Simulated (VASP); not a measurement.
# Elastic tensor in VASP: time against plane-wave cutoff (eV)

VASP 6.6.1. In each row only this setting changes. Both runs of a row used the same kind of processor and as many cores (2) on a shared host; rows can differ in both.

| Material | Functional | Atoms | Plane-wave cutoff (eV), loosest | Time (s) | Plane-wave cutoff (eV), tightest | Time (s) | Ratio |
|---|---|---|---|---|---|---|---|
| BeTe (F-43m) | PBE | 2 | 250 | 55 | 550 | 107 | 2.0 |
| Si (Fd-3m) | PBEsol | 2 | 240 | 38 | 540 | 118 | 3.1 |
| PbTe (Fm-3m) | PBE | 2 | 240 | 43 | 530 | 134 | 3.1 |
| ZnSe (F-43m) | PBE | 2 | 280 | 66 | 600 | 145 | 2.2 |
| BP (F-43m) | PBEsol | 2 | 320 | 67 | 700 | 178 | 2.7 |
| SiC (F-43m) | LDA | 2 | 400 | 62 | 880 | ? | ? |
| GaAs (F-43m) | PBE | 2 | 280 | 75 | 630 | 267 | 3.5 |
| C (Fd-3m) | r2SCAN | 2 | 400 | 110 | 880 | 298 | 2.7 |
| AgCl (Fm-3m) | r2SCAN | 2 | 260 | 486 | 570 | 898 | 1.8 |

About how long would the open run take?

It took 205 s, 3.3 times the time of the loosest run.

The tightest run takes 1.8 to 3.5 times as long as the loosest, 2.7 times in the median. These times include fixed costs, such as the start and steps that the setting doesn't touch.

Hardware for the timed run behind this: 2 MPI ranks of AMD EPYC 9R45 (Zen 5). The machine was shared with other jobs.
